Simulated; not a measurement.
## NMR crystallography of AlH3 with Ge replacing Al: given against relaxed positions

Start: a supercell of AlH3 (space group Pnnm) built from an entry of the Crystallography Open Database (COD), with all atoms left at the host's positions.

```cif
data_Al11GeH36
_symmetry_space_group_name_H-M 'Cm'
_symmetry_Int_Tables_number 8
_cell_length_a 10.7612
_cell_length_b 11.5502
_cell_length_c 9.1134
_cell_angle_alpha 90.000
_cell_angle_beta 126.186
_cell_angle_gamma 90.000
loop_
_atom_site_label
_atom_site_type_symbol
_atom_site_symmetry_multiplicity
_atom_site_Wyckoff_symbol
_atom_site_fract_x
_atom_site_fract_y
_atom_site_fract_z
Al1 Al 4 b 0.0000 0.7500 0.0000
Al3 Al 2 a 0.5000 0.0000 0.5000
Al4 Al 2 a 0.5000 0.5000 0.5000
Ge Ge 2 a 0.0639 0.5000 0.9151
Al6 Al 2 a 0.5639 0.5000 0.9151
Al7 Al 2 a 0.9361 0.5000 0.0849
Al8 Al 2 a 0.4361 0.5000 0.0849
Al9 Al 4 b 0.6487 0.7500 0.5849
Al11 Al 4 b 0.3513 0.7500 0.4151
H13 H 4 b 0.7500 0.7500 0.5000
H15 H 2 a 0.2500 0.5000 0.0000
H16 H 2 a 0.7500 0.5000 0.0000
H17 H 4 b 0.0800 0.3456 0.9223
H18 H 4 b 0.5800 0.3456 0.9223
H19 H 4 b 0.9200 0.3456 0.0777
H20 H 4 b 0.4200 0.3456 0.0777
H21 H 4 b 0.6578 0.9044 0.5777
H22 H 4 b 0.6578 0.4044 0.5777
H23 H 4 b 0.3422 0.9044 0.4223
H24 H 4 b 0.3423 0.4044 0.4223
H33 H 2 a 0.3881 0.5000 0.8698
H34 H 2 a 0.8881 0.5000 0.8698
H35 H 2 a 0.6119 0.5000 0.1302
H36 H 2 a 0.1119 0.5000 0.1302
H37 H 4 b 0.5183 0.7500 0.6302
H39 H 4 b 0.4817 0.7500 0.3698
H41 H 2 a 0.0488 0.5000 0.7225
H42 H 2 a 0.5488 0.5000 0.7225
H43 H 2 a 0.9512 0.5000 0.2775
H44 H 2 a 0.4513 0.5000 0.2775
H45 H 4 b 0.8262 0.7500 0.7775
H47 H 4 b 0.1737 0.7500 0.2225
```

One atom of each set is listed; the run and its k-mesh use a cell of 48 atoms with edges of 9.35, 7.89, 9.11 Å.

Level of theory: DFT, PBE, plane waves and PAW, scalar-relativistic, collinear spin, 420 eV cutoff, Γ-centred 3×3×3 k-points, Fermi–Dirac smearing 0.01 eV. Start moments as typed (μB): 1 on each Ge, none on the rest.

The largest force at the start is 1.4 eV/Å. Relaxing the ions at fixed cell moves them by 0.418 Å at most (atom 42, H) and 0.219 Å rms.

| site | moved (Å) | first shell before | first shell after | V_zz before (10²¹ V/m²) | η before |
| --- | --- | --- | --- | --- | --- |
| Al1 | 0.058 | 6 H at 1.77–1.78 Å | 6 H at 1.70–1.75 Å | -1.36 | 0.15 |
| Al3 | 0.134 | 6 H at 1.77–1.78 Å | 6 H at 1.70–1.73 Å | -0.49 | 0.32 |
| Al4 | 0.094 | 6 H at 1.77–1.78 Å | 6 H at 1.72–1.73 Å | -0.59 | 0.35 |
| Ge | 0.074 | 6 H at 1.66–1.79 Å | 6 H at 1.73–1.78 Å | 4.63 | 0.69 |
| Al6 | 0.051 | 6 H at 1.66–1.79 Å | 6 H at 1.68–1.78 Å | -1.67 | 0.69 |
| Al7 | 0.049 | 6 H at 1.66–1.79 Å | 6 H at 1.65–1.80 Å | -1.26 | 0.78 |
| Al9 | 0.008 | 6 H at 1.66–1.79 Å | 6 H at 1.69–1.76 Å | -1.63 | 0.74 |
| Al11 | 0.031 | 6 H at 1.66–1.79 Å | 6 H at 1.69–1.76 Å | -1.67 | 0.71 |
| H15 | 0.056 | 1 Ge at 1.67 Å, 1 Al at 1.67 Å, angle 180° | 1 Al at 1.70 Å, 1 Ge at 1.73 Å, angle 179° | 1.64 | 0.00 |
| H41 | 0.341 | 1 Ge at 1.66 Å, 1 Al at 1.77 Å, angle 171° | 1 Al at 1.72 Å, 1 Ge at 1.77 Å, angle 170° | 1.39 | 0.00 |
| H42 | 0.418 | 2 Al at 1.66–1.77 Å, angle 171° | 2 Al at 1.68–1.72 Å, angle 163° | 1.51 | 0.01 |

Question: How do the gradients change?

Answer: 

```tsv
site	V_zz after	η after	change of V_zz
Al1	-1.13	0.93	+0.23
Al3	-0.46	0.48	–
Al4	0.73	0.01	–
Ge	-1.73	0.04	–
Al6	-0.82	0.14	+0.85
Al7	0.48	0.67	–
Al9	-0.62	0.62	+1.01
Al11	-0.66	0.54	+1.01
H15	1.34	0.01	-0.30
H41	1.16	0.02	-0.23
H42	1.56	0.03	+0.05
```

The largest change of V_zz along a kept axis is on Al11, from -1.67 to -0.66. The whole tensor moves most on Ge, by 3.79 along its most changed direction. Where |V_zz| stays above 0.1 and the axes keep their order, η moves most on Al1, from 0.15 to 0.93. On Ge, Al7, Al4, Al3 the largest principal value lies along another axis in the second run, so the two V_zz can't be compared directly. The table leaves out 21 of the 32 sites, with |V_zz| up to 1.78; their tensors move by 0.73 at most along any direction. The statements above cover all sites. The host's own positions weren't relaxed first, so part of the change far from the defect can be the host's relaxation.

The defect repeats with the cell of 48 atoms, so it feels its images: sites between two images don't show the values beside a lone defect, and zeros or small values of η there can come from the images' arrangement. Al and H carry a gradient in the pure host already, so the values there aren't the defect's effect alone. The defect cell has no gap above 0.1 eV on its mesh, so the values can hang on the smearing and the k-mesh. The run lost most of its start moments on Ge; a state with other moments may lie lower.
Before: The neighbours have not yet relaxed around the defect (largest force 1.4 eV/Å), so a real crystal will differ.
After: The relaxation keeps the site symmetry m of the start, so the impurity can move only within its mirror plane; a distortion that would localise the partly filled state isn't explored.

Of two timed runs behind this (inputs of 48 atoms), the shorter needed 2.7 min of wall time and the longer 7.8 min, on one thread of Arm Neoverse V2. Launch command: `dft run input.yaml --threads 1 --pin off --max-ram 3072MiB --backend cpu --events-out ev --progress --plain --runs-dir out`. The machines were shared, so the times are rough. The program was a development build.
